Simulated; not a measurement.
**CaC2 under strains and displacements**

Computed with an electronic-structure code, DFT PBEsol, scalar-relativistic, plane waves, PAW.

Settings: cutoff 420 eV, Γ-centred mesh 9×9×9 on the computed 3-atom cell, Gaussian smearing of 0.02 eV; no spin polarisation.

Reference cell:

```
Ca C
1.0
     1.94440    1.12260    3.95387
    -1.94440    1.12260    3.95387
     0.00000   -2.24520    3.95387
Ca C
1 2
Direct
  0.00000 0.00000 0.00000
  0.55292 0.55292 0.55292
  0.44709 0.44709 0.44709
```

Each variant moves atoms of this cell by the vectors given, if any (Å), and then applies a symmetric strain (tensor components, Cartesian axes). The reference cell isn't relaxed at this level. Energies are per atom at zero smearing, counted from the lowest variant. Pressure is positive in compression.

1. strain (xx yy zz yz xz xy, %) 4.68 4.05 3.28 -2.00 -0.23 0.98; moves: Ca1 (-0.001, -0.239, 0.163); C2 (-0.081, 0.041, 0.053); C3 (0.082, 0.198, -0.217)
2. strain (xx yy zz yz xz xy, %) -2.23 -2.46 -3.55 -0.59 -1.00 0.06; moves: Ca1 (0.010, 0.016, -0.029); C2 (0.011, 0.001, 0.003); C3 (-0.021, -0.017, 0.026)
3. strain (xx yy zz yz xz xy, %) -3.64 0.56 -4.23 1.29 -2.37 -1.33; moves: Ca1 (-0.032, 0.155, -0.243); C2 (-0.139, 0.003, 0.117); C3 (0.171, -0.158, 0.126)
4. no strain; moves: C3 (0.019, 0.020, -0.035)

```
variant  ΔE (meV/atom) P (GPa) largest force (eV/Å) gap on mesh (eV) space group
      1          924.0   -15.47                 10.50              1.37           P1
      2              ?        ?                     ?                 ?            ?
      3           98.3     4.06                  1.94              2.50           P1
      4            0.0    -5.48                  2.52              2.54           P1
```

**Question.** Give the withheld rows.

**Answer.**
| variant | ΔE (meV/atom) | P (GPa) | largest force (eV/Å) | gap on mesh (eV) | space group |
| --- | --- | --- | --- | --- | --- |
| 2 | 46.0 | 9.46 | 6.17 | 2.72 | P1 |

An odd mesh misses points on the zone edge, so a gap read on it can be too wide.

Run times: 4 timed runs behind this (PBEsol single point; inputs of 3 atoms) took 36 to 56 s of wall time each, on one thread (processor not recorded). Launch command: `dft run input.yaml --threads 1 --pin off --max-ram 1331MiB --backend cpu --events-out ev --progress --plain --runs-dir out`. The program was a development build.
